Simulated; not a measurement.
GdPd3:

```
CELL_PARAMETERS angstrom
4.08000 0.00000 0.00000
0.00000 4.08000 0.00000
0.00000 0.00000 4.08000
ATOMIC_POSITIONS crystal
Gd 0.00000 0.00000 0.00000
Pd 0.50000 0.50000 0.00000
Pd 0.50000 0.00000 0.50000
Pd 0.00000 0.50000 0.50000
```

Base run:

```yaml
Program: an electronic-structure code
Functional: PBEsol
Potentials_or_basis: built-in PAW
Cutoff: "420 eV (not typed: the program's choice for these potentials)"
k_mesh: 7 × 7 × 7
Occupations: fermi-dirac, width 0.05 eV
Spin: collinear spin, ferromagnetic start
Starting_moments: "[7.0, 0.0, 0.0, 0.0] μB"
```

Its results: band gap on the k mesh none (metal or under the smearing width); pressure -0.8 GPa; net moment 7.05 μB per cell; site moments Gd +6.92; Pd +0.01 μB.

Problem. The run is repeated on the same cell with these changes: functional from PBEsol to LDA. What comes out?

Solution. Band gap on the k mesh none (metal or under the smearing width); pressure -5.5 GPa; net moment 7.04 μB per cell; site moments Gd +6.91; Pd +0.01 μB.

LDA binds more tightly than PBEsol, so the same cell stands under less pressure.

Caveats: spin-orbit coupling is left out, which moves the levels of the heavy elements; without U or exact exchange the f levels are misplaced, which can shift volumes; the PAW data sets come from PBE, with cores solved anew for the run's functional, which leaves a small shift of forces and pressure.

Wall-clock times with 4 atoms in the input: LDA band structure, 5.3 s on 2 threads of AMD EPYC 9R45 (Zen 5); PBEsol band structure, 12 s on 2 threads of Intel Xeon Platinum 8375C (Ice Lake). The times give a sense of scale, and aren't a controlled comparison. The hosts were shared, and the program was a development build.
